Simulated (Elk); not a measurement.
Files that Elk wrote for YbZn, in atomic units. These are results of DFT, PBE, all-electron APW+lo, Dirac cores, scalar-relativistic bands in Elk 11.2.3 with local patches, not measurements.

```
CELL_PARAMETERS angstrom
3.61177 0.00000 0.00000
0.00000 3.61177 0.00000
0.00000 0.00000 3.61177
ATOMIC_POSITIONS crystal
Yb 0.00000 0.00000 0.00000
Zn 0.50000 0.50000 0.50000
```

Structure from Materials Project entry mp-1703 (possibly hypothetical), not relaxed further.

Numerical set-up: a Γ-centred 9×9×9 k mesh, Fermi–Dirac smearing of 0.0272 eV, R·Kmax = 8 on the mean sphere radius, lmax = 10, no spin polarisation; no run of a second program bears this one out, and levels, gaps and moments can depend on Elk's basis and start.

Where the f shell is localised, expect the real compound to differ from this run without U.

LINENGY.OUT

```
Species : 1 (Yb), atom : 1
 APW functions :
  l = 0, energy derivative = 0 :   0.1500000000    
  l = 1, energy derivative = 0 :   0.1500000000    
  l = 2, energy derivative = 0 :   0.1500000000    
  l = 3, energy derivative = 0 :   0.1500000000    
  l = 4, energy derivative = 0 :   0.1500000000    
  l = 5, energy derivative = 0 :   0.1500000000    
  l = 6, energy derivative = 0 :   0.1500000000    
  l = 7, energy derivative = 0 :   0.1500000000    
  l = 8, energy derivative = 0 :   0.1500000000    
  l = 9, energy derivative = 0 :   0.1500000000    
  l = 10, energy derivative = 0 :   0.1500000000    
 local-orbital functions :
  l.o. = 1, l = 0, energy derivative = 0 :   0.1500000000    
  l.o. = 1, l = 0, energy derivative = 1 :   0.1500000000    
  l.o. = 2, l = 1, energy derivative = 0 :   0.1500000000    
  l.o. = 2, l = 1, energy derivative = 1 :   0.1500000000    
  l.o. = 3, l = 2, energy derivative = 0 :   0.1500000000    
  l.o. = 3, l = 2, energy derivative = 1 :   0.1500000000    
  l.o. = 4, l = 3, energy derivative = 0 :   0.1500000000    
  l.o. = 4, l = 3, energy derivative = 1 :   0.1500000000    
  l.o. = 5, l = 3, energy derivative = 0 :   0.1500000000    
  l.o. = 5, l = 3, energy derivative = 0 :   0.1945874461    
  l.o. = 6, l = 0, energy derivative = 0 :   0.1500000000    
  l.o. = 6, l = 0, energy derivative = 0 :   -1.684308018    
  l.o. = 7, l = 1, energy derivative = 0 :   0.1500000000    
  l.o. = 7, l = 1, energy derivative = 0 :  -0.6615961371    
  l.o. = 8, l = 3, energy derivative = 0 :   0.1500000000    
  l.o. = 8, l = 3, energy derivative = 1 :   0.1500000000    
  l.o. = 8, l = 3, energy derivative = 2 :   0.1500000000    
Species : 2 (Zn), atom : 1
 APW functions :
  l = 0, energy derivative = 0 :   0.1500000000    
  l = 1, energy derivative = 0 :   0.1500000000    
  l = 2, energy derivative = 0 :   0.1500000000    
  l = 3, energy derivative = 0 :   0.1500000000    
  l = 4, energy derivative = 0 :   0.1500000000    
  l = 5, energy derivative = 0 :   0.1500000000    
  l = 6, energy derivative = 0 :   0.1500000000    
  l = 7, energy derivative = 0 :   0.1500000000    
  l = 8, energy derivative = 0 :   0.1500000000    
  l = 9, energy derivative = 0 :   0.1500000000    
  l = 10, energy derivative = 0 :   0.1500000000    
 local-orbital functions :
  l.o. = 1, l = 0, energy derivative = 0 :   0.1500000000    
  l.o. = 1, l = 0, energy derivative = 1 :   0.1500000000    
  l.o. = 2, l = 1, energy derivative = 0 :   0.1500000000    
  l.o. = 2, l = 1, energy derivative = 1 :   0.1500000000    
  l.o. = 3, l = 2, energy derivative = 0 :   0.1500000000    
  l.o. = 3, l = 2, energy derivative = 1 :   0.1500000000    
  l.o. = 4, l = 1, energy derivative = 0 :   0.1500000000    
  l.o. = 4, l = 1, energy derivative = 0 :   -2.740097475    
  l.o. = 5, l = 2, energy derivative = 0 :   0.1500000000    
  l.o. = 5, l = 2, energy derivative = 0 :  -0.4102860173E-01
  l.o. = 6, l = 2, energy derivative = 0 :   0.1500000000    
  l.o. = 6, l = 2, energy derivative = 1 :   0.1500000000    
  l.o. = 6, l = 2, energy derivative = 2 :   0.1500000000
```

EVALCORE.OUT

```
Species :    1 (Yb), atom :    1
 n =  1, l =  0, k =  1 :   -2247.636858    
 n =  2, l =  0, k =  1 :   -380.3342290    
 n =  2, l =  1, k =  1 :   -362.7145560    
 n =  2, l =  1, k =  2 :   -324.2331761    
 n =  3, l =  0, k =  1 :   -85.50748420    
 n =  3, l =  1, k =  1 :   -77.74204527    
 n =  3, l =  1, k =  2 :   -69.57398543    
 n =  3, l =  2, k =  2 :   -56.37682351    
 n =  3, l =  2, k =  3 :   -54.59253953    
 n =  4, l =  0, k =  1 :   -16.59048387    
 n =  4, l =  1, k =  1 :   -13.44911266    
 n =  4, l =  1, k =  2 :   -11.59871884    
 n =  4, l =  2, k =  2 :   -6.436963717    
 n =  4, l =  2, k =  3 :   -6.099808054    
Species :    2 (Zn), atom :    1
 n =  1, l =  0, k =  1 :   -349.6575412    
 n =  2, l =  0, k =  1 :   -42.23630737    
 n =  2, l =  1, k =  1 :   -37.15655230    
 n =  2, l =  1, k =  2 :   -36.27920485    
 n =  3, l =  0, k =  1 :   -4.425039560
```

Question: The reference level, the Fermi level, lies at 0.20699 Ha. How far below it, in eV, is the 2p1/2 level of the first atom?

Answer: 9875.6 eV.

Time and hardware: the Elk run behind this (2 atoms in its input) took 69 s on one thread (processor not recorded). Command: `OMP_NUM_THREADS=1 elk`.
